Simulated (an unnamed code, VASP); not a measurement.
MoP in VASP and in the unnamed code

```
Mo P
1.0
     3.22300    0.01612    0.00000
    -1.59754    2.78314    0.00000
     0.00000    0.00000    3.19100
Mo P
1 1
Direct
  0.00000 0.00000 0.00000
  0.33333 0.66667 0.50000
```

Change from the starting cell: strain = 0.01.

Alike in both runs: task single point; functional PBE; k mesh 10 × 10 × 8; occupations fermi-dirac, width 0.05 eV; no spin polarisation.

```csv
,VASP,unnamed code
version,VASP 6.6.1,unnamed code
potentials or method,"VASP PAW PBE potentials, release 64 (Mo_sv, P)",unnamed-code PAW
plane-wave cutoff (eV),520,420
valence electrons in the cell,19,19
```

The unnamed code gave:

| Property | Result |
| --- | --- |
| gap on the k mesh at the Fermi level (eV) | none |
| pressure (GPa) | 2.6 |
| largest component of the traceless stress (GPa) | 1.40 |
| rms of the force components (eV/Å) | 0.043 |

Question: Estimate VASP's values.

Answer: gap on the k mesh at the Fermi level (eV): none; pressure (GPa): 2.7; largest component of the traceless stress (GPa): 1.41; rms of the force components (eV/Å): 0.043.

Atom by atom the forces differ by 0.000 eV/Å (rms over components). A gap of «none» marks a metal or a gap that the smearing closes. With one functional, cell and mesh, what is left measures potentials, basis and numerics.

Time and hardware:

- unnamed code: 5.2 s of wall time on 2 threads of an Arm Neoverse V1, started by `dft run input.yaml --threads 2 --pin off --max-ram 5632MiB --backend cpu --events-out ev --progress --plain --runs-dir out`.

Each time is that of a single run on a shared host, so it is rough. A time includes anything else that the run computed. The unnamed code was a development build. These times show the scale of the cost.
